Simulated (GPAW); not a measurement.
The system is FeO (Wuestite).

```
Fe O
1.0
     0.00000    2.15540    2.15540
     2.15540    0.00000    2.15540
     2.15540    2.15540    0.00000
Fe O
1 1
Direct
  0.00000 0.00000 0.00000
  0.50000 0.50000 0.50000
```

- Program: GPAW 26.7.0
- Task: relaxation of cell and atoms
- Functional: revPBE
- Potentials or basis: the program's PAW data sets (release 1.2.1) made for this functional
- Cutoff: 800 eV
- Basis: pw
- k mesh: 11 × 11 × 11
- Occupations: fermi-dirac, width 0.05 eV
- Spin: collinear spin, ferromagnetic start
- Starting moments: [3.0, 0.0] μB

At the start: pressure 5.2 GPa; volume 10.01 Å³/atom.

Where does the relaxation end?

Over 4 steps the energy falls by 5.2 meV/atom and the volume is 10.27 Å³/atom (+2.5 %); space group Fm-3m (No. 225, to 0.05 Å); moment 4.00 μB per cell.

The path:
| step | energy change (eV) | largest force (eV/Å) | pressure (GPa) | volume (Å³) |
| --- | --- | --- | --- | --- |
| 1 | 0.0000 | 0.0000 | 5.19 | 20.03 |
| 2 | -0.0032 | 0.0000 | 4.22 | 20.12 |
| 3 | -0.0077 | 0.0000 | 2.52 | 20.30 |
| 4 | -0.0104 | 0.0000 | 0.45 | 20.53 |

Final structure:
```
Fe O
1.0
     0.00000    2.17339    2.17339
     2.17339    0.00000    2.17339
     2.17339    2.17339    0.00000
Fe O
1 1
Direct
  0.00000 0.00000 0.00000
  0.50000 0.50000 0.50000
```

Caveat: each step starts from the last one's moments, so a moment once lost doesn't come back; the real-space grid changes only in steps as the cell moves; a cell with one magnetic atom can't hold antiferromagnetic order, which such compounds often take.

Cost: the revPBE cell relaxation behind this (2 atoms in its input) took 90 s (wall time) on one thread of Intel Xeon Platinum 8488C (Sapphire Rapids). The host was shared with other jobs.
